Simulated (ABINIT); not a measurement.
TePd:

```xyz
4
Lattice="4.1521 0.0000 0.0000 -2.0760 3.5958 0.0000 0.0000 0.0000 5.6719" Properties=species:S:1:pos:R:3 pbc="T T T"
Te    2.0761    1.1986    4.2539
Te    0.0000    2.3972    1.4180
Pd    0.0000    0.0000    2.8359
Pd    0.0000    0.0000    0.0000
```

| Property | Result |
| --- | --- |
| Program | ABINIT 10.8.3 (patched build) |
| Task | relaxation of cell and atoms |
| Functional | r2SCAN |
| Potentials or basis | JTH PAW PBE v2.0 |
| Cutoff | 707 eV |
| k mesh | 4 × 4 × 3 |
| Occupations | fermi-dirac, width 0.05 eV |
| Spin | no spin polarisation |

At the start: pressure 4.9 GPa; volume 21.17 Å³/atom.

Question: Where does the relaxation end?

Answer: Over 4 steps the energy falls by 11.9 meV/atom and the volume is 22.11 Å³/atom (+4.4 %); space group P6_3/mmc (No. 194, to 0.05 Å).

Step by step:
```
step  energy change (eV)  largest force (eV/Å)  pressure (GPa)  volume (Å³)
   1              0.0000                0.0000            4.88        84.68
   2             -0.0289                0.0000            3.09        85.95
   3             -0.0477                0.0000            0.22        88.26
   4             -0.0476                0.0000            0.00        88.45
```

Final structure:
```cif
data_structure
_symmetry_space_group_name_H-M 'P 1'
_symmetry_Int_Tables_number 1
_cell_length_a 4.2150
_cell_length_b 4.2150
_cell_length_c 5.7485
_cell_angle_alpha 90.000
_cell_angle_beta 90.000
_cell_angle_gamma 120.000
_cell_volume 88.45
loop_
_atom_site_label
_atom_site_type_symbol
_atom_site_fract_x
_atom_site_fract_y
_atom_site_fract_z
_atom_site_occupancy
Te1 Te 0.66667 0.33333 0.75000 1
Te2 Te 0.33333 0.66667 0.25000 1
Pd1 Pd 0.00000 0.00000 0.50000 1
Pd2 Pd 0.00000 0.00000 0.00000 1
```

Caveat: the k mesh is coarse (spacing up to 0.44 Å⁻¹), so the values aren't converged; the PAW data sets were made with another functional, which shifts forces and pressure a little.

A run of the r2SCAN cell relaxation behind this (4 atoms in its input) needed 5.2 min of wall time on 4 MPI ranks of Intel Xeon Platinum 8259CL (Skylake/Cascade Lake). Launch command: `mpirun --bind-to none -np 4 abinit run.abi > log 2>&1`. The host was shared, so the time is rough.
